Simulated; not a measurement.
Runs of the program on ZrSe3. It takes space group P2_1/m (No. 11, monoclinic). Conventional cell: a = 5.411 Å, b = 3.749 Å, c = 9.444 Å, α = 90.00°, β = 97.48°, γ = 90.00°. Zr (site symmetry m) is surrounded by 8 Se at 2.72 to 2.87 Å. Se (site symmetry m) has 1 Se at 2.34 Å as nearest neighbours. Around Se (site symmetry m) lie 1 Se at 2.34 Å. Se (site symmetry m) has 4 Zr at 2.72 to 2.87 Å as nearest neighbours.

```csv
level,cutoff (eV),gap on the mesh (eV),pressure (GPa),relaxed volume (Å³/atom),largest force (eV/Å)
PBEsol,420,0.31,0.0,23.44,0.01
revPBE,420,0.76,0.0,(c),-
BLYP,420,(a),0.0,36.85,0.01
r2SCAN,500,1.03,0.0,25.02,0.01
LDA,420,0.13,0.0,(b),0.01
RPBE,420,0.77,0.0,30.54,0.01
```

Alike in all rows: task relaxation of cell and atoms; potentials or basis built-in PAW; no spin polarisation; cell relaxed; k mesh 5 × 7 × 3; smearing fermi-dirac 0.05 eV.

Question: Estimate the missing entries.

Answer: (a) 0.84; (b) 22.37; (c) 31.44.

Caveats: odd divisions of the mesh miss points on the zone boundary, where band edges often lie, so the gap on the mesh can be too wide; the plane-wave basis is chosen anew once the cell has moved, so the energies of steps on either side of that aren't comparable; the PAW data sets come from PBE, with cores solved anew for the run's functional, which leaves a small shift of forces and pressure; the volume moved by over 15 % (some runs); this functional lacks dispersion, which binds the layers, so the pressure and a relaxed spacing across them are unreliable, and here the layers came unbound (some runs); this functional lacks dispersion, which binds the layers, so the pressure and a relaxed spacing across them are unreliable (some runs).

A k mesh can miss the band edges, and the runs leave out spin-orbit coupling on Se, Zr.

Runs at the PBE level aren't shown here.

Wall time of the runs with 8 atoms in the input: PBEsol cell relaxation, 59 s; LDA cell relaxation, 60 s; r2SCAN cell relaxation, 95 s; RPBE cell relaxation, 2.4 min; revPBE cell relaxation, 2.9 min; BLYP cell relaxation, 4.3 min. They ran on 4 threads of Arm Neoverse V1. Launch command: `dft run input.yaml --threads 4 --pin off --max-ram 11264MiB --backend cpu --events-out ev --progress --plain --runs-dir out`. The times give a sense of scale, and aren't a controlled comparison. The hosts were shared, so the times are rough. The program was a development build.
